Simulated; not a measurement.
Crystal: MnRh.

```
Rh Mn
1.0
     2.77893    0.00000    0.00000
     0.00000    2.77893    0.00000
     0.00000    0.00000    3.56000
Rh Mn
1 1
Cartesian
  1.3895 1.3895 1.7800
  0.0000 0.0000 0.0000
```

Base run:

* Program: an electronic-structure code
* Functional: PBEsol
* Potentials or basis: all-electron LAPW, scalar-relativistic
* Cutoff: 273 eV (chosen from the basis error)
* Basis error allowed: 0.001 eV/atom
* k mesh: 7 × 7 × 6
* Occupations: fermi-dirac, width 0.05 eV
* Spin: collinear spin, ferromagnetic start
* Starting moments: [0.6, 4.0] μB

Its results: pressure -9.4 GPa; net moment 3.24 μB per cell; site moments Rh +0.04; Mn +3.18 μB.

After a change of settings the same cell gave: pressure 3.9 GPa; net moment 3.38 μB per cell; site moments Rh +0.06; Mn +3.30 μB. Which change was it?
A. functional from PBEsol to revPBE
B. functional from PBEsol to BLYP
C. functional from PBEsol to LDA
D. functional from PBEsol to RPBE

A.

revPBE binds less tightly than PBEsol, so the same cell stands under more pressure.

Caveats: the k mesh is thin for a metal, which can move the energy by tens of meV per atom.

Runs at the PBE level aren't shown here.

Wall time of the runs with 2 atoms in the input: revPBE band structure, 44 s; RPBE band structure, 44 s; BLYP band structure, 50 s; PBEsol band structure, 58 s; LDA band structure, 98 s. They ran on 2 threads of AMD EPYC (Zen 3). The times give a sense of scale, and aren't a controlled comparison. The hosts were shared, and the program was a development build.
